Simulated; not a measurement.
# YbMg2Bi2 (P-3m1): relaxation of cell and atoms with PBEsol

Aim: the relaxation of cell and atoms of YbMg2Bi2 with PBEsol.

Everything below comes from runs of the program. Logs are shortened: lines on timing, memory, paths and dates and some standing lists are left out, and cuts for length are marked.

## Step 1: The crystal as given

It takes space group P-3m1 (No. 164, trigonal). Conventional cell: a = 4.726 Å, b = 4.726 Å, c = 7.645 Å, α = 90.00°, β = 90.00°, γ = 120.00°. Bi (site symmetry 3m) is surrounded by 4 Mg at 2.90 to 2.98 Å and 3 Yb at 3.29 Å. Around Yb (site symmetry -3m) lie 6 Bi at 3.29 Å. Around Mg (site symmetry 3m) lie 4 Bi at 2.90 to 2.98 Å.

## Step 2: Relaxation of cell and atoms, PBEsol, collinear spin, ferromagnetic start

input.yaml reads:

```yaml
crystal:
  lattice:
    - [4.7258, 0.0, 0.0]
    - [-2.3629, 4.0926628532, 0.0]
    - [0.0, 0.0, 7.6453]
  atoms:
    - { symbol: Bi, position: [0.3333333333, 0.6666666667, 0.75881] }
    - { symbol: Bi, position: [0.6666666667, 0.3333333333, 0.24119] }
    - { symbol: Yb, position: [0.0, 0.0, 0.0], spin: 1.0 }
    - { symbol: Mg, position: [0.3333333333, 0.6666666667, 0.3692] }
    - { symbol: Mg, position: [0.6666666667, 0.3333333333, 0.6308] }
hamiltonian:
  xc: pbesol
  pseudopotentials: { kind: paw }
magnetization:
  spin_polarized: true
kpoints:
  mp_grid: { grid: [7, 7, 4] }
scf:
  occupations: { method: fermi_dirac, width: 0.05 }
output:
  forces: true
  stress: true
  eigenvalues: true
relax:
  f_tol: 0.01
  max_steps: 40
  cell: { stress_tol: 0.05 }
```

Potentials or basis: built-in PAW.

Launch:

```console
$ dft run input.yaml --threads 2 --pin off --max-ram 5632MiB --backend cpu --events-out ev --progress --plain --runs-dir out
```

Output:

```text
Warning: where an SCF of this run starts from atoms to list the orders of its open shells, Yb (site 2, from 0) starts with 0.44 μB on its 4f shell and 0.44 μB on its 5d shell, in the place of the 1.00 μB that the deck gives it: its open shells can hold no more by Hund's first rule. To start from spheres of the given moment, type scf.initial_density.shell_occupations: []
Warning: RAYON_NUM_THREADS=2 ignored (pool sized by the plan → 2); use --threads N
Engine: dft, x86_64-unknown-linux-gnu
Pseudopotentials: kind: paw
Pseudopotential: Bi, paw, valence charge 15, recommended cutoff 420 eV (normal), Bi.paw
Pseudopotential: Yb, paw, valence charge 24, recommended cutoff 420 eV (normal), Yb.paw
Pseudopotential: Mg, paw, valence charge 10, recommended cutoff 420 eV (normal), Mg.paw
Functional definition: PBEsol
  exchange = pbesol_x
  correlation = pbesol_c
Crystal: 5 atoms, lattice volume = 147.869 Å³
Basis set: ecut = 420 eV, 2875 PW (Γ), exchange–correlation on 64×64×108 points (8 copies of the dense FFT grid, shifted against one another)
Bands: 45, of which v1, the nominal top of the filled ones, is band 37 counted from 1 (36 counted from 0)
Symmetry: 12 space group operations
Space group: P-3m1 (ITA 164), of the structure as read, at distance tolerance 5.3e-5 Å
Magnetic group: BNS 164.85 (UNI 1315), of the structure as read, at distance tolerance 5.3e-5 Å
k-points: 28 of 196
Non-local potential: Bi, projectors of the file, l = 0: 2, l = 1: 2, l = 2: 2, l = 3: 2
Non-local potential: Yb, projectors of the file, l = 0: 3, l = 1: 2, l = 2: 2, l = 3: 3
Non-local potential: Mg, projectors of the file, l = 0: 3, l = 1: 2, l = 2: 1
PAW form: soft (Blöchl's): semilocal exchange-correlation on the pseudo side does not see the compensation charge
PAW frozen core: Bi, regenerated for the run's functional, and the local potential with it (the file was generated under x = pbe(κ = 0.804, μ = 0.2195149727645171), c = pbe(β = 0.06672455060314922))
PAW frozen core: Yb, regenerated for the run's functional, and the local potential with it (the file was generated under x = pbe(κ = 0.804, μ = 0.2195149727645171), c = pbe(β = 0.06672455060314922))
PAW frozen core: Mg, regenerated for the run's functional, and the local potential with it (the file was generated under x = pbe(κ = 0.804, μ = 0.2195149727645171), c = pbe(β = 0.06672455060314922))
PAW one-centre angular grid: Bi, 590 points (default); XC on 64 Gauss nodes
PAW one-centre angular grid: Yb, 590 points (default); XC on 64 Gauss nodes
PAW one-centre angular grid: Mg, 110 points (default); XC on 64 Gauss nodes
Initial density: superposition of atomic densities (chi_scale 0.1, normalization cell)
Starting moments: Σ|m| = 1 μB on 1 of 5 sites
Initial wavefunctions: pseudopotential atomic-orbital guess
Functional: x = pbesol(κ = 0.804, μ = 0.12345679012345678), c = pbesol(β = 0.046)
iter 1 solved again at ethr=2.04e-3 eV; its pass at ethr=3.10e-3 eV (dr2=1.51e0 eV) is discarded
SCF iter   1: F=—  HF=-41987.319418 eV  |F-HF|=—  |Δ(HF+E_count)|=         —  Δρ=1.53e-2 (↑1.53e-2 ↓1.48e-2)  dr2=1.49e0  dr2_m=1.42e-1  M=0.233 μB ∫|m|=0.309 μB  β_m=0.30  ethr=2.04e-3  ⟨swp⟩=1.0  Hψ=14342  notcnv=0
Mixer restart at iter 1: flushing history
preconditioner: auto → Kerker (q_TF=auto, 2.431 Å⁻¹)  [metal: Δε(μ)=0.026 eV  Ē_g=5.238 eV  σ=0.050 eV  W_gap=0.13  n_scr=34 (ndim 8)  ℏωp=16.7 eV  f_vac=0.013  D(μ)=4.48/eV (n_scr^D=34)]
spin=Collinear: Kerker preconditioning applied to the charge; magnetization (m = ρ↑ − ρ↓) channel mixes plain (no charge-response kernel on spin).
SCF iter   2: F=—  HF=-41987.219898 eV  |F-HF|=—  |Δ(HF+E_count)|=   9.95e-2  Δρ=1.24e-2 (↑1.18e-2 ↓1.24e-2)  dr2=1.04e0  dr2_m=9.00e-2  M=0.200 μB ∫|m|=0.264 μB  β_m=0.52  ethr=2.01e-3  ⟨swp⟩=1.2  Hψ=2531  notcnv=0
SCF iter   3: F=—  HF=-41987.139352 eV  |F-HF|=—  |Δ(HF+E_count)|=   8.05e-2  Δρ=4.85e-3 (↑3.49e-3 ↓4.85e-3)  dr2=1.17e-1  dr2_m=1.61e-2  M=0.052 μB ∫|m|=0.066 μB  β_m=0.71  ethr=1.41e-3  ⟨swp⟩=3.6  Hψ=4163  notcnv=0
SCF iter   4: F=—  HF=-41987.169561 eV  |F-HF|=—  |Δ(HF+E_count)|=   3.02e-2  Δρ=4.67e-3 (↑3.68e-3 ↓4.67e-3)  dr2=1.30e-1  dr2_m=4.26e-4  M=0.002 μB ∫|m|=0.016 μB  β_m=0.61  ethr=1.58e-4  ⟨swp⟩=3.2  Hψ=5033  notcnv=0  defer=78
[... 84 lines left out ...]
SCF iter   8: F=-41987.186945 eV  HF=-41987.186945 eV  |F-HF|=1.46e-11  |Δ(HF+E_count)|=  1.46e-11  Δρ=4.15e-8 (↑4.15e-8 ↓4.06e-8)  dr2=2.60e-11  dr2_m=9.30e-16  M=-0.000 μB ∫|m|=0.000 μB  ethr=1.00e-12  ⟨swp⟩=4.2  Hψ=11460  notcnv=0
the starting moments were not kept: the SCF closed with an absolute magnetisation of 1.9e-8 μB, where they sum to 1 μB in size (1 site). That is at most 0.1 of that sum. Measured as dr2_m measures the in/out step, that magnetisation stands 6.0e-16 eV from none, at or under the dr2_threshold of 5.0e-11 eV: it is no larger than a step whose dr2_m would equal this threshold.
SCF 5 converged in 8 iterations: F = -41987.186945 eV  dr2 = 2.60e-11
relax step   5: F+E_penalty+E_count = -41987.18694541 eV  Δ(F+E_penalty+E_count) = +4.224e-4 eV  max|allowed force component| = 6.947e-4 eV/Å  Δτ_max = 0.0000 Å  P = -0.004 GPa  Ω = 145.099 Å³  stress off target by 9.94e-3 GPa  SCF on the basis re-selected at this cell (its energy is not comparable with the rows above)  (8 SCF iters)
basis re-selected at this cell: Δ(F+E_penalty+E_count) = +4.224e-4 eV, ΔP = -0.001 GPa vs the last step (what re-selecting the basis moved, of the pressure what is left beyond the Pulay correction that the steps carried, after the strain that the cell walked since its last selection, with what the two solves' SCF thresholds leave and, on support functions, any second-order correction that the steps lacked; it is no measure of the basis error at this ecutwfc). The dense FFT grid was sized anew with the basis: this SCF ran on 32×32×50 points, the steps before it on 32×32×54, so part of this shift can come from that change (see relax.cell in the input reference). This SCF's stress stands 9.94e-3 GPa from its target on what of the cell is left free (relax.cell.stress_tol is 5.00e-2 GPa) and its largest allowed force component is 6.95e-4 eV/Å (relax.f_tol is 1.00e-2 eV/Å): within both
SCF converged after 8 iterations
Magnetization: -0.0000 μB (37.0000 up, 37.0000 down)
Absolute magnetization: 0.0000 μB (∫|ρ↑−ρ↓|, with the PAW one-centre terms)
Spin contamination: 0.0000 ħ² per cell (⟨S²⟩ above its minimum at these occupations)
Per-site moments (μB) at R_I (Å): [(9.718837087675333e-12, 1.2012007647233927), (9.719099369197093e-12, 1.2012007647233927), (-1.5093428053645262e-8, 1.3378648964847217), (1.2440029946390636e-10, 1.2012007647233927), (1.2440029768093316e-10, 1.2012007647233927)]
Free energy (F): -41987.186945 eV
Harris-Foulkes:  -41987.186945 eV  (|F-HF|=1.46e-11)
Internal energy: -41987.168056 eV  (E = F + TS)
E sigma→0 (E₀):  -41987.177501 eV
Entropy (-TS):   -0.018889 eV (-3.778 meV/atom)
Fermi energy:    9.519035 eV
--- Per-component energies (eV) ---
  E_band       = -906.526899
  E_kinetic    = 1115.054963
  E_local      = -13285.993931  (includes V_loc(G=0)·N_el)
  E_nonlocal   = 1871.263855
  E_hartree    = 5238.784301
  E_xc         = -518.555712
  E_vxc        = -564.229327  (∫ρ·V_xc dr)
  E_paw        = -28823.288321  (= ΣΔE_a)
  E_vpaw       = -520.189861  (= ΣTr[D̂ρ^β])
  E_aug_tail   = -0.000926  (compensation charges beyond the density's cutoff)
  E_ewald      = -7585.858706
  E_core_change = 1.426423  (= ΣΔE_core)
  E_smearing   = -0.018889  (= −TS)
  E_closure    = 0.000000  (closes the sum)
  Σ components = -41987.186945   (vs F -41987.186945, Δ=0.00e0)
--- Forces (eV/Å), atoms counted from 1 ---
  atom   1  Bi     0.00000000     0.00000000     0.00069468
  atom   2  Bi     0.00000000    -0.00000000    -0.00069468
  atom   3  Yb    -0.00000000    -0.00000000     0.00000000
  atom   4  Mg     0.00000000     0.00000000     0.00031944
  atom   5  Mg     0.00000000    -0.00000000    -0.00031944
  max |Σ_I F_I| component: 3.47e-18 eV/Å
--- Stress (GPa, compression-positive) ---
       -0.000665       0.000000       0.000000
        0.000000      -0.000665      -0.000000
        0.000000      -0.000000      -0.009936
  P = ⅓ Tr σ = -0.0038 GPa (-0.038 kbar)
--- Band table (eV; the first three rows and the last of 56) ---
  k-point 0 ↑: bands = ["-66.9864", "-66.9858", "-42.1639", "-33.9313", "-33.9313", "-33.9276", "-33.9276", "-33.9256", "-33.9219", "-14.6219", "-14.6186", "-14.6186", "-13.0617", "-13.0617", "-13.0362", "-13.0331", "-13.0331", "-13.0315", "-13.0203", "-13.0203", "-13.0123", "-13.0123", "-2.3276", "-1.4695", "4.4305", "7.4916", "7.4916", "8.6006", "8.6006", "8.6653", "9.1747", "9.2092", "9.2092", "9.2253", "9.3726", "9.4799", "9.4799", "9.5895", "9.9442", "11.2433", "11.4095", "11.4095", "12.1717", "12.1717", "12.6275"]
  k-point 1 ↑: bands = ["-66.9864", "-66.9858", "-42.1639", "-33.9313", "-33.9313", "-33.9276", "-33.9276", "-33.9256", "-33.9219", "-14.6219", "-14.6186", "-14.6186", "-13.0607", "-13.0607", "-13.0360", "-13.0339", "-13.0339", "-13.0316", "-13.0203", "-13.0203", "-13.0125", "-13.0125", "-2.2274", "-1.6177", "4.8355", "7.4767", "7.5941", "7.5941", "8.4470", "8.4470", "9.1439", "9.2102", "9.2102", "9.2253", "9.2371", "9.3989", "9.3989", "9.8750", "10.5106", "11.2971", "11.2971", "11.9670", "12.3921", "12.3921", "13.2347"]
  k-point 2 ↑: bands = ["-66.9864", "-66.9858", "-42.1639", "-33.9313", "-33.9313", "-33.9276", "-33.9276", "-33.9256", "-33.9219", "-14.6219", "-14.6186", "-14.6186", "-13.0597", "-13.0597", "-13.0358", "-13.0347", "-13.0347", "-13.0319", "-13.0203", "-13.0203", "-13.0128", "-13.0128", "-2.0201", "-1.8711", "5.6924", "6.2176", "7.7562", "7.7562", "8.2265", "8.2265", "9.1614", "9.2112", "9.2112", "9.2253", "9.2399", "9.3443", "9.3443", "9.8924", "10.6993", "11.1809", "11.1809", "12.9073", "12.9073", "12.9134", "13.3305"]
  k-point 27 ↓: bands = ["-66.9862", "-66.9861", "-42.1636", "-33.9318", "-33.9308", "-33.9301", "-33.9272", "-33.9231", "-33.9226", "-14.6273", "-14.6270", "-14.6248", "-13.0604", "-13.0521", "-13.0465", "-13.0380", "-13.0325", "-13.0322", "-13.0178", "-13.0135", "-13.0117", "-13.0112", "-1.4711", "-1.4352", "4.9252", "4.9264", "6.0192", "6.2358", "7.5809", "7.7268", "9.1918", "9.1928", "9.1994", "9.2024", "9.2208", "9.2244", "9.2375", "10.6771", "10.6956", "12.0791", "12.0875", "12.4979", "12.8549", "12.8847", "13.6270"]
--- Relaxed structure (4 steps of the walk, 4 accepted, 1 SCFs on fresh bases) ---
  F+E_penalty+E_count = -41987.18694541 eV   max|allowed force component| = 6.947e-4 eV/Å   (the final SCF, on the basis selected at the relaxed cell)
  cell:  # Å, volume = 145.0995 Å³
    - [4.735814157937632, 0.0, 0.0]
    - [-2.367907078968816, 4.101335368375999, 1.5402632304798796e-32]
    - [0.0, 2.877289163160367e-32, 7.4704343983115455]
  atoms:
    - { symbol: Bi, position: [0.3333333333333333, 0.6666666666666666, 0.7664873698306199] }
    - { symbol: Bi, position: [0.6666666666666665, 0.3333333333333333, 0.23351263016938018] }
    - { symbol: Yb, position: [-1.5896191005358147e-35, -3.450928347979849e-35, 1.1345032084920195e-20] }
    - { symbol: Mg, position: [0.3333333333333333, 0.6666666666666666, 0.36762616041313584] }
    - { symbol: Mg, position: [0.6666666666666665, 0.3333333333333333, 0.6323738395868643] }
```

Wall time 66 s (2 threads of Intel Xeon Platinum 8375C at 2.90GHz (Ice Lake), shared host); peak memory 0.69 GiB.

Results:

```
Free energy                            : -41987.1869 eV
Relaxed volume                         : 29.02 Å³/atom
Relaxed cell                           : a = 4.736 Å, b = 4.736 Å, c = 7.470 Å, α = 90.00°, β = 90.00°, γ = 120.00°
Space group after relaxing (to 0.05 Å) : P-3m1 (No. 164)
Energy gained by relaxing              : 4.6 meV/atom
Ionic steps                            : 5
Pressure after relaxing                : 0.0 GPa
Band gap on the k mesh                 : none (metal or under the smearing width)
Net moment                             : 0.00 μB per cell
Absolute moment                        : 0.00 μB per cell
```

The path:
| step | energy change (eV) | largest force (eV/Å) | volume (Å³) |
| --- | --- | --- | --- |
| 1 | 0.0000 | 0.2240 | 147.87 |
| 2 | -0.0199 | 0.1324 | 145.10 |
| 3 | -0.0233 | 0.0147 | 145.27 |
| 4 | -0.0235 | 0.0007 | 145.10 |
| 5 | -0.0230 | 0.0007 | 145.10 |

Final structure:
```
CELL_PARAMETERS angstrom
4.73581 0.00000 0.00000
-2.36791 4.10134 0.00000
0.00000 0.00000 7.47043
ATOMIC_POSITIONS crystal
Bi 0.33333 0.66667 0.76649
Bi 0.66667 0.33333 0.23351
Yb 0.00000 0.00000 0.00000
Mg 0.33333 0.66667 0.36763
Mg 0.66667 0.33333 0.63237
```

Levels at points of the mesh, in eV from the Fermi level:
Spin up:
| k point | band 34 | band 35 | band 36 | band 37 | band 38 | band 39 | band 40 | band 41 |
| --- | --- | --- | --- | --- | --- | --- | --- | --- |
| (0.00, 0.00, 0.00) | -0.29 | -0.15 | -0.04 | -0.04 | 0.07 | 0.43 | 1.72 | 1.89 |
| (0.00, 0.00, -0.50) | -0.29 | -0.28 | -0.17 | -0.17 | 0.37 | 1.18 | 1.66 | 1.66 |
Spin down:
| k point | band 34 | band 35 | band 36 | band 37 | band 38 | band 39 | band 40 | band 41 |
| --- | --- | --- | --- | --- | --- | --- | --- | --- |
| (0.00, 0.00, 0.00) | -0.29 | -0.15 | -0.04 | -0.04 | 0.07 | 0.43 | 1.72 | 1.89 |
| (0.00, 0.00, -0.50) | -0.29 | -0.28 | -0.17 | -0.17 | 0.37 | 1.18 | 1.66 | 1.66 |

Caveat: the plane-wave basis is chosen anew once the cell has moved, so the energies of steps on either side of that aren't comparable; spin-orbit coupling is left out, which moves the levels of the heavy elements; without U or exact exchange the f levels are misplaced, which can shift volumes; the PAW data sets come from PBE, with cores solved anew for the run's functional, which leaves a small shift of forces and pressure; the starting moments weren't kept. The state reached can hang on the start; a lower one may exist.

## Step 3: For comparison

An earlier run on the cell as given: functional PBEsol; potentials or basis built-in PAW; cutoff 420 eV (not typed: the program's choice for these potentials); k mesh 7 × 7 × 4; occupations fermi-dirac, width 0.05 eV; collinear spin, ferromagnetic start; starting moments [0.0, 0.0, 1.0, 0.0, 0.0] μB.

* Pressure: -0.5 GPa
* Largest force: 0.224 eV/Å
* Band gap on the k mesh: none (metal or under the smearing width)
* Net moment: 0.00 μB per cell
* Absolute moment: 0.00 μB per cell
